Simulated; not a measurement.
Input of a run:

input.yaml

```yaml
crystal:
  lattice:
    - [-1.9008, 1.9008, 3.3893]
    - [1.9008, -1.9008, 3.3893]
    - [1.9008, 1.9008, -3.3893]
  atoms:
    - { symbol: Ba, position: [0.0, 0.0, 0.0] }
    - { symbol: O, position: [0.6093, 0.6093, 0.0] }
    - { symbol: O, position: [0.3907, 0.3907, 0.0] }
hamiltonian:
  xc: r2scan
  pseudopotentials: { kind: paw_fr }
magnetization:
  noncollinear: true
  spin_orbit: true
kpoints:
  mp_grid: { grid: [7, 7, 7] }
  band_path:
    path:
      - [[0.0, 0.0, 0.0], [0.0, 0.0, 0.5], [-0.1572616499, 0.1572616499, 0.5], [-0.3286308249, 0.3286308249, 0.3286308249], [0.0, 0.0, 0.0], [0.5, 0.5, -0.5], [0.3286308249, 0.6713691751, -0.3286308249], [0.0, 0.5, 0.0], [0.25, 0.25, 0.25], [0.5, 0.5, -0.1572616499], [0.5, 0.5, -0.5]]
      - [[0.0, 0.0, 0.5], [0.25, 0.25, 0.25]]
    npoints: 14
scf:
  occupations: { method: fermi_dirac, width: 0.05 }
  n_extra_bands: 7
output:
  forces: true
  stress: true
  eigenvalues: true
  fatbands: true
  write_density: true
  write_potential: true
  elf: true
  volumetric_format: npy
```

Potentials or basis: built-in PAW.

Launch:

```bash
$ dft run input.yaml --threads 2 --pin off --max-ram 5632MiB --backend cpu --events-out ev --progress --plain --runs-dir out
```

Q: Estimate the pressure.

A: 1.1 GPa.

Q: What does it give for the largest force?

A: 0.125 eV/Å.

Forces on the atoms (eV/Å):
```
Ba   0.000  0.000  0.000
O    0.000  0.000 -0.125
O    0.000  0.000  0.125
```

Caveat: the k mesh misses the band edges, so the gap on the mesh is wider than the one along the path; the PAW data sets come from PBE, with cores solved anew for the run's functional, which leaves a small shift of forces and pressure.
